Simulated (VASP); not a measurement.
# CuCl (P6_3mc) in VASP: settings compared, part 3 of 3

VASP 6.6.1. The steps go on from the part before.

## Step 5: Relaxation of cell and atoms, PBE+D3(BJ)

This run uses another cell than the first one, of 19.05 Å³/atom, 0.897 times its volume.

The input, INCAR:

```
SYSTEM = CuCl
PREC     = Accurate       ! precision mode
ENCUT    = 600            ! plane-wave cutoff, eV
EDIFF    = 1E-7           ! SCF threshold, eV
ISMEAR   = 0              ! smearing method
SIGMA    = 0.03           ! smearing width, eV
LREAL    = .False.        ! projectors in reciprocal space
LASPH    = .True.         ! aspherical terms in the spheres
NELM     = 80             ! most SCF steps
ALGO     = Normal         ! electronic algorithm
ISIF     = 3              ! what is computed and relaxed
LWAVE    = .False.        ! write WAVECAR
LCHARG   = .False.        ! write CHGCAR
GGA      = PE             ! functional
IVDW     = 12             ! dispersion correction
IBRION   = 2              ! ionic algorithm
NSW      = 90             ! ionic steps
EDIFFG   = -0.005         ! ionic threshold
```

The input, KPOINTS:

```
Automatic mesh
0
Gamma
  9 9 4
  0 0 0
```

The input, POSCAR:

```
CuCl                                    
1.0
    3.7467034318      0.0000000000     -0.0000000000
   -1.8733517159      3.2447403524     -0.0000000000
   -0.0000000000      0.0000000000      6.2689378535
  Cu              Cl            
     2     2
Direct
     0.3333333332999970    0.6666666667000030    0.0099978887399909
     0.6666666667000030    0.3333333332999970    0.5099978887399909
     0.3333333332999970    0.6666666667000030    0.3750021112600071
     0.6666666667000030    0.3333333332999970    0.8750021112600072
```

Potentials or basis: VASP PAW PBE potentials, release 64 (Cu, Cl).

The run is started by

```
$ cat potpaw_PBE.64/Cu/POTCAR potpaw_PBE.64/Cl/POTCAR > POTCAR
$ mpirun -np 1 vasp_std > vasp.out
```

OUTCAR:

```text
SYSTEM = CuCl
   PREC = Accurate
   ENCUT = 600
   EDIFF = 1E-7
   ISMEAR = 0
   LREAL = .False.
   LASPH = .True.
   NELM = 80
   ISIF = 3
   GGA = PE
   IVDW = 12
   IBRION = 2
   NSW = 90
   EDIFFG = -0.005
 IVDW          = 12

 ion  position               nearest neighbor table
   1  0.333  0.667  0.010-   3 2.29   4 2.32   4 2.32   4 2.32
   2  0.667  0.333  0.510-   4 2.29   3 2.32   3 2.32   3 2.32
   3  0.333  0.667  0.375-   1 2.29   2 2.32   2 2.32   2 2.32
   4  0.667  0.333  0.875-   2 2.29   1 2.32   1 2.32   1 2.32

  LATTYP: Found a hexagonal cell.
 ALAT       =     3.7467034318
 C/A-ratio  =     1.6731876348

  Lattice vectors:

 A1 = (   3.7467034318,   0.0000000000,   0.0000000000)
 A2 = (  -1.8733517159,   3.2447403524,   0.0000000000)
 A3 = (   0.0000000000,   0.0000000000,   6.2689378535)

Analysis of symmetry for initial positions (statically):
=====================================================================
 Subroutine PRICEL returns:
 Original cell was already a primitive cell.

 Routine SETGRP: Setting up the symmetry group for a
[... 231 lines left out ...]

 val. band max:        4.2792737833   @ k =   0.0000   0.0000   0.0000
 cond. band min:       4.9436247167   @ k =   0.0000   0.0000   0.0000
 fundamental gap:      0.6643509334
 Fermi energy:         4.4207254295

 k-point     1 :       0.0000    0.0000    0.0000
  band No.  band energies     occupation
      1     -12.9631      2.00000
      2     -12.4867      2.00000
      3      -2.6735      2.00000
      4      -0.9359      2.00000
      5      -0.7353      2.00000
      6      -0.7353      2.00000
[... 589 lines left out ...]
     21       9.0268      0.00000
     22      10.6994      0.00000

 [... further k-points ...]

------------------------ aborting loop because EDIFF is reached ----------------------------------------

 Edisp (eV)   -1.16759

 E8    (eV) :    -0.4551

  FORCE on cell =-STRESS in cart. coord.  units (eV):
  Direction    XX          YY          ZZ          XY          YZ          ZX
  --------------------------------------------------------------------------------------
  -------------------------------------------------------------------------------------
  Total       0.00106     0.00106     0.01042     0.00000    -0.00000     0.00000
  in kB       0.02240     0.02240     0.21924     0.00000    -0.00000     0.00000
  external pressure =        0.09 kB  Pullay stress =        0.00 kB

 VOLUME and BASIS-vectors are now :
 -----------------------------------------------------------------------------
  energy-cutoff  :      600.00
  volume of cell :       76.18
      direct lattice vectors                 reciprocal lattice vectors
     3.745697394  0.000000000  0.000000000     0.266972981  0.154136923  0.000000000
    -1.872848697  3.243869098  0.000000000     0.000000000  0.308273845  0.000000000
     0.000000000 -0.000000000  6.269883668     0.000000000 -0.000000000  0.159492592

 POSITION                                       TOTAL-FORCE (eV/Angst)
 -----------------------------------------------------------------------------------
     -0.00000      2.16258      0.06248        -0.000000      0.000000     -0.000565
      1.87285      1.08129      3.19743         0.000000      0.000000     -0.000565
     -0.00000      2.16258      2.35142        -0.000000     -0.000000      0.000565
      1.87285      1.08129      5.48636         0.000000     -0.000000      0.000565
 -----------------------------------------------------------------------------------
    total drift:                               -0.000000     -0.000000     -0.000583

  FREE ENERGIE OF THE ION-ELECTRON SYSTEM (eV)
  ---------------------------------------------------
  free  energy   TOTEN  =       -13.8173477824 eV

  energy  without entropy=      -13.8173477824  energy(sigma->0) =      -13.81734778

 reached required accuracy - stopping structural energy minimisation
```

OSZICAR:

```text
N       E                     dE             d eps       ncg     rms          rms(c)
DAV:   1     0.335608365659E+03    0.33561E+03   -0.18066E+04  1584   0.230E+03
[... 17 lines left out ...]
       N       E                     dE             d eps       ncg     rms          rms(c)
DAV:   1    -0.126498601484E+02    0.37372E-03   -0.35260E-03  2304   0.805E-01    0.798E-02
DAV:   2    -0.126497846671E+02    0.75481E-04   -0.92125E-04  2152   0.657E-01    0.294E-02
DAV:   3    -0.126497581592E+02    0.26508E-04   -0.16413E-04  2268   0.313E-01    0.175E-02
DAV:   4    -0.126497532552E+02    0.49040E-05   -0.20790E-05  2574   0.493E-02    0.750E-03
DAV:   5    -0.126497532346E+02    0.20638E-07   -0.23574E-06  2356   0.304E-02    0.316E-03
DAV:   6    -0.126497533952E+02   -0.16061E-06   -0.54988E-07  1798   0.116E-02    0.837E-04
DAV:   7    -0.126497534026E+02   -0.74588E-08   -0.96225E-08   900   0.723E-03
   2 F= -.13817348E+02 E0= -.13817348E+02  d E =-.106882E-04
```

CONTCAR:

```text
CuCl
   1.00000000000000
     3.7456973935975730    0.0000000000000000    0.0000000000000000
    -1.8728486967987865    3.2438690977595086    0.0000000000000000
     0.0000000000000000   -0.0000000000000000    6.2698836679246028
  Cu              Cl
     2     2
Direct
     0.3333333332999970    0.6666666667000030    0.0099656856465093
     0.6666666667000030    0.3333333332999970    0.5099656856465093
     0.3333333332999970    0.6666666667000030    0.3750343143534887
     0.6666666667000030    0.3333333332999970    0.8750343143534887

  0.00000000E+00  0.00000000E+00  0.00000000E+00
  0.00000000E+00  0.00000000E+00  0.00000000E+00
  0.00000000E+00  0.00000000E+00  0.00000000E+00
  0.00000000E+00  0.00000000E+00  0.00000000E+00
```

Run time: 95 s. Hardware: 1 thread of Intel Xeon Platinum 8559C (Emerald Rapids), shared host; peak memory 0.24 GiB.

Results:

```
Free energy                            : -13.8173 eV
Relaxed volume                         : 19.05 Å³/atom
Relaxed cell                           : a = 3.746 Å, b = 3.746 Å, c = 6.270 Å, α = 90.00°, β = 90.00°, γ = 120.00°
Space group after relaxing (to 0.05 Å) : P6_3mc (No. 186)
Energy gained by relaxing              : 0.0 meV/atom
Ionic steps                            : 2
Pressure after relaxing                : 0.0 GPa
Band gap on the k mesh                 : 0.66 eV, direct
Dispersion energy per atom             : -0.292 eV
```

Final structure:
```yaml
crystal:
  lattice:
    - [3.74570, 0.00000, 0.00000]
    - [-1.87285, 3.24387, 0.00000]
    - [0.00000, 0.00000, 6.26988]
  atoms:
    - { symbol: Cu, position: [0.33333, 0.66667, 0.00997] }
    - { symbol: Cu, position: [0.66667, 0.33333, 0.50997] }
    - { symbol: Cl, position: [0.33333, 0.66667, 0.37503] }
    - { symbol: Cl, position: [0.66667, 0.33333, 0.87503] }
```

Levels at points of the mesh, in eV from the valence-band top:
| k point | band 15 | band 16 | band 17 | band 18 | band 19 | band 20 | band 21 | band 22 |
| --- | --- | --- | --- | --- | --- | --- | --- | --- |
| (0.00, 0.00, 0.00) | -0.65 | -0.04 | 0.00 | 0.00 | 0.66 | 3.01 | 6.70 | 6.87 |
| (0.00, 0.00, 0.50) | -0.35 | -0.35 | -0.35 | -0.35 | 2.42 | 2.42 | 5.97 | 5.97 |
